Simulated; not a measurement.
Input for the program (plane-wave DFT, PAW):

```yaml
crystal:
  lattice:
    - [3.189803328, 0.0330570121, 0.0095534765]
    - [-1.5662734517, 2.7789877942, -0.0095576497]
    - [0.015054299, -0.008699197, 5.071319305]
  atoms:
    - { symbol: Mg, position: [0.3214076642, 0.6785923358, 0.4853131708] }
    - { symbol: Zn, position: [0.6678218965, 0.3321781035, -0.0060037864] }
    - { symbol: O, position: [0.3567880022, 0.6432119978, 0.8957044565] }
    - { symbol: O, position: [0.6539824371, 0.3460175629, 0.3969861591] }
basis:
  ecutwfc: 420
kpoints:
  mp_grid: { grid: [9, 9, 6] }
hamiltonian:
  xc: pbe
scf:
  occupations: { method: gaussian, width: 0.02 }
output:
  forces: true
  stress: true
  eigenvalues: true
  populations: true
```

Launched with
```bash
dft run input.yaml --threads 1 --pin off --max-ram 1331MiB --backend cpu --events-out ev --progress --plain --runs-dir out
```

Level of theory: DFT PBE, scalar-relativistic, plane waves, PAW.

Part of what the program printed, abridged:

```
Warning: crystal.lattice misses the space group found at crystal.symmetry.tolerance 1.0e-5 in a digit that the deck types, which is why this is a warning: making the lattice exact moves one of its numbers by a whole unit of that number's last typed decimal, or more. ...
Pseudopotentials: kind: paw
Pseudopotential: Mg, paw, valence charge 10, recommended cutoff 420 eV (normal)
Pseudopotential: Zn, paw, valence charge 12, recommended cutoff 420 eV (normal)
Pseudopotential: O, paw, valence charge 6, recommended cutoff 420 eV (normal)
Functional definition: PBE
Crystal: 4 atoms, lattice volume = 45.216 Å³
Basis set: ecut = 420 eV, 885 PW (Γ), exchange–correlation on 48×48×72 points (8 copies of the dense FFT grid, shifted against one another)
Bands: 21, of which v1, the nominal top of the filled ones, is band 17 counted from 1 (16 counted from 0)
Symmetry: 2 space group operations
Space group: Cm (ITA 8), of the structure as read, at distance tolerance 3.6e-5 Å
k-points: 140 of 486 (time reversal used)
Initial density: superposition of atomic densities (neutral atoms: chi_scale 0, normalization atom), corrected by the library's trained network
Initial wavefunctions: pseudopotential atomic-orbital guess
Functional: x = pbe(κ = 0.804, μ = 0.21951497), c = pbe(β = 0.06672455)
SCF iter   1: F=—  HF=-6380.483894 eV  |F-HF|=—  |Δ(HF+E_count)|=         —  Δρ=1.32e-3  dr2=5.28e-4  ethr=1.77e-3  ⟨swp⟩=6.2  Hψ=14090  notcnv=0
SCF iter   2: F=—  HF=-6380.484013 eV  |F-HF|=—  |Δ(HF+E_count)|=   1.19e-4  Δρ=6.26e-4  dr2=1.14e-4  ethr=1.55e-6  ⟨swp⟩=2.2  Hψ=7067  notcnv=0
SCF iter   3: F=—  HF=-6380.484029 eV  |F-HF|=—  |Δ(HF+E_count)|=   1.59e-5  Δρ=3.58e-4  dr2=4.43e-5  ethr=3.35e-7  ⟨swp⟩=2.1  Hψ=4499  notcnv=0
SCF iter   4: F=—  HF=-6380.484129 eV  |F-HF|=—  |Δ(HF+E_count)|=   1.00e-4  Δρ=1.25e-4  dr2=4.02e-6  ethr=1.30e-7  ⟨swp⟩=2.0  Hψ=5182  notcnv=0
SCF iter   5: F=—  HF=-6380.484128 eV  |F-HF|=—  |Δ(HF+E_count)|=   6.43e-7  Δρ=4.87e-5  dr2=8.19e-7  ethr=1.18e-8  ⟨swp⟩=2.0  Hψ=5280  notcnv=0
SCF iter   6: F=—  HF=-6380.484129 eV  |F-HF|=—  |Δ(HF+E_count)|=   6.72e-7  Δρ=3.57e-5  dr2=4.31e-7  ethr=2.41e-9  ⟨swp⟩=2.0  Hψ=5320  notcnv=0
SCF iter   7: F=-6380.484129 eV  HF=-6380.484129 eV  |F-HF|=7.34e-9  |Δ(HF+E_count)|=   4.33e-8  Δρ=9.17e-6  dr2=2.60e-8  ethr=2.94e-10  ⟨swp⟩=3.0  Hψ=12302  notcnv=0
SCF 1 converged in 7 iterations: F = -6380.484129 eV  dr2 = 2.60e-8
SCF converged after 7 iterations
Free energy (F): -6380.484129 eV
Harris-Foulkes:  -6380.484129 eV  (|F-HF|=7.34e-9)
Internal energy: -6380.484129 eV  (E = F + TS)
E sigma→0 (E₀):  -6380.484129 eV
Fermi energy:    8.022996 eV
--- Per-component energies (eV) ---
  E_band       = -284.625084
  E_kinetic    = 563.514311
  E_local      = -3827.293776  (includes V_loc(G=0)·N_el)
  E_nonlocal   = 810.772033
  E_hartree    = 1474.520872
  E_xc         = -315.791960
  E_vxc        = -280.506517  (∫ρ·V_xc dr)
  E_paw        = -2439.446964  (= ΣΔE_a)
  E_vpaw       = -500.163682  (= ΣTr[D̂ρ^β])
  E_aug_tail   = 0.004606  (compensation charges beyond the density's cutoff)
  E_ewald      = -2646.763251
  E_smearing   =  0.000000  (= −TS)
--- Forces (eV/Å), atoms counted from 1 ---
  atom   1  Mg    -0.23539358     0.13590455     0.75472495
  atom   2  Zn     1.81631924    -1.04865244     0.78486603
  atom   3  O     -2.11873348     1.22325139    -1.14559169
  atom   4  O      0.53782175    -0.31051154    -0.39406265
--- Stress (GPa, compression-positive) ---
       23.480826      -8.303620       2.532167
       -8.303620      13.892632      -1.461948
        2.532169      -1.461949       4.772611
  P = ⅓ Tr σ = 14.0487 GPa (140.487 kbar)
--- Band table (eV; the first three rows and the last of 140) ---
  k-point 0: bands = ["-65.5317", "-32.3282", "-32.2660", "-32.2627", "-10.8436", "-9.7871", "1.1961", "1.4168", "1.8790", "2.5956", "2.7386", "2.7839", "5.4790", "5.5119", "6.7456", "7.0956", "7.1302", "8.9158", "14.1203", "16.1018", "20.3224"]
  k-point 1: bands = ["-65.5317", "-32.3282", "-32.2660", "-32.2627", "-10.8059", "-9.8316", "1.1922", "1.4167", "1.7849", "2.6770", "2.7326", "2.8833", "5.4943", "5.5330", "6.3743", "7.0904", "7.1266", "9.4071", "13.7225", "16.5021", "20.1816"]
  k-point 2: bands = ["-65.5317", "-32.3283", "-32.2660", "-32.2627", "-10.7181", "-9.9329", "1.1833", "1.4164", "1.6644", "2.6945", "2.7206", "3.1910", "5.5247", "5.5756", "5.8026", "7.0649", "7.1189", "10.3647", "12.8993", "17.3982", "19.9382"]
  k-point 139: bands = ["-65.5291", "-32.3251", "-32.3063", "-32.2725", "-10.1447", "-9.5022", "1.2081", "2.0853", "2.2023", "2.5996", "2.8210", "2.8258", "3.9183", "4.7617", "4.9575", "5.6346", "5.7604", "13.3497", "14.1772", "16.1360", "17.2998"]
--- Löwdin populations: 4 sites ---
  site symbol q [e]
     0     Mg      8.4518
     1     Zn     10.5658
     2      O      7.2923
     3      O      7.3842
  spilling = 0.008996 (of n_electrons = 34.000000)
```

The run converged.

Cost: the PBE single point behind this (4 atoms in its input) needed 27 s of wall time on one thread (processor not recorded). The program was a development build.
